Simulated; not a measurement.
BN: the effect of functional

Crystal: BN.

```
N B
1.0
     2.58755    0.00000    0.00000
    -1.29377    2.24088    0.00000
     0.00000    0.00000    4.28248
N B
2 2
Cartesian
  0.0000 1.4939 0.5365
  1.2938 0.7470 2.6777
  0.0000 1.4939 2.1401
  1.2938 0.7470 4.2813
```

Measurements of this composition are mostly on another form, of space group No. 194.

The cell isn't the ideal one: volume scaled by 1.04.

Alike in all runs:

| Property | Result |
| --- | --- |
| Program | unnamed code |
| Task | single point |
| Potentials or basis | all-electron LAPW, scalar-relativistic |
| Basis error allowed | 0.002 eV/atom |
| k mesh | 12 × 12 × 6 |
| Occupations | fermi-dirac, width 0.05 eV |
| Spin | no spin polarisation |

Task: One run gave: gap on the mesh 5.78 eV; pressure -18.3 GPa; largest force 0.05 eV/Å. Which functional did it use?
A. r2SCAN
B. LDA
C. PBEsol

Result: A.

```csv
functional,cutoff,gap on the mesh (eV),pressure (GPa),largest force (eV/Å)
LDA,400 eV (chosen from the basis error),5.03,-26.4,0.05
PBEsol,398 eV (chosen from the basis error),5.03,-19.2,0.04
r2SCAN,398 eV (chosen from the basis error),5.78,-18.3,0.05
```

A k mesh can miss the band edges.

Wall time of the runs with 4 atoms in the input: PBEsol single point, 13 s; LDA single point, 13 s; r2SCAN single point, 14 s. They ran on 2 threads of Arm Neoverse V1. The times give a sense of scale, and aren't a controlled comparison. The hosts were shared, so the times are rough. The program was a development build.
